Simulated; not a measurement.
Method: DFT PBE, scalar-relativistic, plane waves, PAW. All cells share a 420 eV cutoff and Γ-centred k meshes spaced at most about 0.3 Å⁻¹ (about 0.25 or finer for metals, 2π included). No spin polarisation.

Temperature and zero-point effects are left out.

Question: Which of these relaxed structures of Re₃B is the lowest in energy?
1.

```cif
data_structure
_symmetry_space_group_name_H-M 'Cc'
_symmetry_Int_Tables_number 9
_cell_length_a 6.2869
_cell_length_b 6.5793
_cell_length_c 5.2869
_cell_angle_alpha 90.000
_cell_angle_beta 90.735
_cell_angle_gamma 90.000
_cell_volume 218.66
loop_
_atom_site_label
_atom_site_type_symbol
_atom_site_symmetry_multiplicity
_atom_site_Wyckoff_symbol
_atom_site_fract_x
_atom_site_fract_y
_atom_site_fract_z
_atom_site_occupancy
Re1 Re 4 a 0.18851 0.13450 0.22275 1
Re2 Re 4 a 0.29895 0.25087 0.73093 1
Re3 Re 4 a 0.57205 0.99947 0.49661 1
B1 B 4 a 0.44053 0.56536 0.54973 1
```

2.

```cif
data_structure
_symmetry_space_group_name_H-M 'Cmcm'
_symmetry_Int_Tables_number 63
_cell_length_a 2.9040
_cell_length_b 9.3964
_cell_length_c 7.3412
_cell_angle_alpha 90.000
_cell_angle_beta 90.000
_cell_angle_gamma 90.000
_cell_volume 200.32
loop_
_atom_site_label
_atom_site_type_symbol
_atom_site_symmetry_multiplicity
_atom_site_Wyckoff_symbol
_atom_site_fract_x
_atom_site_fract_y
_atom_site_fract_z
_atom_site_occupancy
Re1 Re 4 c 0.00000 0.42369 0.25000 1
Re2 Re 8 f 0.00000 0.13299 0.06563 1
B1 B 4 c 0.50000 0.24508 0.25000 1
```

Answer: 2. The other, cell 1, lies 0.45 eV/atom higher. Forms: cell 2 Cmcm; cell 1 Cc. Counting Re atoms around B (those within 1.25 times the shortest such distance or 1.15 times the sum of covalent radii; a plus sign parts nearer from farther groups): cell 2 has B 6+2; cell 1 has B 5+2. Origin: cell 1, invented, then shaken at random and relaxed again; cell 2, reached from a cell as deposited in COD.

Spin–orbit coupling, which can matter for Re, is left out. Cells relaxed within their symmetry can be saddle points. Some types were kept out of the candidates beforehand, so the set may lack a known form.
